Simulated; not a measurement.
Input file:

```yaml
crystal:
  lattice:
    - [0.0, 3.2106805557, 3.2106805557]
    - [3.2106805557, 0.0, 3.2106805557]
    - [3.2106805557, 3.2106805557, 0.0]
  atoms:
    - { symbol: K, position: [0.0, 0.0, 0.0] }
    - { symbol: Br, position: [0.5, 0.5, 0.5] }
basis:
  ecutwfc: 420
kpoints:
  mp_grid: { grid: [6, 6, 6] }
hamiltonian:
  xc: pbe
scf:
  occupations: { method: gaussian, width: 0.02 }
output:
  forces: true
  stress: true
  eigenvalues: true
```

Command:
```bash
dft run input.yaml --threads 1 --pin off --max-ram 2560MiB --backend cpu --events-out ev --progress --plain --runs-dir out
```

Computed with DFT PBE, scalar-relativistic, plane waves, PAW.

Part of what the program printed, abridged:

```
Pseudopotentials: kind: paw
Pseudopotential: K, paw, valence charge 9, recommended cutoff 420 eV (normal)
Pseudopotential: Br, paw, valence charge 7, recommended cutoff 420 eV (normal)
Functional definition: PBE
Crystal: 2 atoms, lattice volume = 66.194 Å³
Basis set: ecut = 420 eV, 1291 PW (Γ), exchange–correlation on 64×64×64 points (8 copies of the dense FFT grid, shifted against one another)
Bands: 12, of which v1, the nominal top of the filled ones, is band 8 counted from 1 (7 counted from 0)
Symmetry: 48 space group operations
Space group: Fm-3m (ITA 225), of the structure as read, at distance tolerance 4.0e-5 Å
k-points: 16 of 216
Initial density: superposition of atomic densities (neutral atoms: chi_scale 0, normalization atom), corrected by the library's trained network
Initial wavefunctions: pseudopotential atomic-orbital guess
Functional: x = pbe(κ = 0.804, μ = 0.21951497), c = pbe(β = 0.06672455)
SCF iter   1: F=—  HF=-4324.443813 eV  |F-HF|=—  |Δ(HF+E_count)|=         —  Δρ=1.74e-4  dr2=1.30e-5  ethr=1.77e-3  ⟨swp⟩=7.4  Hψ=1372  notcnv=0
SCF iter   2: F=—  HF=-4324.443650 eV  |F-HF|=—  |Δ(HF+E_count)|=   1.63e-4  Δρ=2.36e-4  dr2=6.37e-5  ethr=8.13e-8  ⟨swp⟩=3.2  Hψ=588  notcnv=0
SCF iter   3: F=—  HF=-4324.443638 eV  |F-HF|=—  |Δ(HF+E_count)|=   1.28e-5  Δρ=1.09e-4  dr2=1.20e-5  ethr=8.13e-8  ⟨swp⟩=2.0  Hψ=304  notcnv=0
SCF iter   4: F=—  HF=-4324.443641 eV  |F-HF|=—  |Δ(HF+E_count)|=   3.62e-6  Δρ=2.03e-5  dr2=2.99e-7  ethr=7.53e-8  ⟨swp⟩=2.0  Hψ=304  notcnv=0
SCF iter   5: F=—  HF=-4324.443641 eV  |F-HF|=—  |Δ(HF+E_count)|=   2.26e-7  Δρ=1.21e-5  dr2=1.56e-7  ethr=1.87e-9  ⟨swp⟩=2.9  Hψ=339  notcnv=0
SCF iter   6: F=-4324.443641 eV  HF=-4324.443641 eV  |F-HF|=1.92e-8  |Δ(HF+E_count)|=   3.76e-8  Δρ=4.69e-6  dr2=2.44e-8  ethr=6.25e-10  ⟨swp⟩=5.1  Hψ=844  notcnv=0
SCF 1 converged in 6 iterations: F = -4324.443641 eV  dr2 = 2.44e-8
SCF converged after 6 iterations
Free energy (F): -4324.443641 eV
Harris-Foulkes:  -4324.443641 eV  (|F-HF|=1.92e-8)
Internal energy: -4324.443641 eV  (E = F + TS)
E sigma→0 (E₀):  -4324.443641 eV
Fermi energy:    3.993169 eV
--- Per-component energies (eV) ---
  E_band       = -123.477485
  E_kinetic    = 389.561737
  E_local      = -805.199611  (includes V_loc(G=0)·N_el)
  E_nonlocal   = 83.054700
  E_hartree    = 259.893073
  E_xc         = -401.076248
  E_vxc        = -270.251756  (∫ρ·V_xc dr)
  E_paw        = -3028.436258  (= ΣΔE_a)
  E_vpaw       = -40.426417  (= ΣTr[D̂ρ^β])
  E_aug_tail   = -0.000004  (compensation charges beyond the density's cutoff)
  E_ewald      = -822.241031
  E_smearing   =  0.000000  (= −TS)
--- Forces (eV/Å), atoms counted from 1 ---
  atom   1  K      0.00000000     0.00000000     0.00000000
  atom   2  Br     0.00000000     0.00000000     0.00000000
--- Stress (GPa, compression-positive) ---
        2.389693       0.000000       0.000000
        0.000000       2.389693       0.000000
        0.000000       0.000000       2.389693
  P = ⅓ Tr σ = 2.3897 GPa (23.897 kbar)
--- Band table (eV; the first three rows and the last of 16) ---
  k-point 0: bands = ["-25.9526", "-10.7422", "-9.4371", "-9.4371", "-9.4371", "1.6588", "1.6588", "1.6588", "6.3274", "9.2674", "9.2674", "9.2674"]
  k-point 1: bands = ["-25.9504", "-10.8009", "-9.4388", "-9.4388", "-9.3557", "1.2375", "1.5493", "1.5493", "7.0346", "9.1483", "9.6178", "9.6178"]
  k-point 2: bands = ["-25.9460", "-10.9024", "-9.4421", "-9.4421", "-9.2075", "0.5824", "1.3459", "1.3459", "8.0983", "9.5822", "10.5559", "10.5559"]
  k-point 15: bands = ["-25.9412", "-10.7083", "-9.5451", "-9.5065", "-9.3611", "0.8732", "1.1055", "1.1587", "8.2374", "9.9218", "10.1572", "11.2047"]
```

The calculation finished and met its thresholds.

It took 0.91 s on 1 thread of Arm Neoverse V2 (shared host), peak memory 0.28 GiB.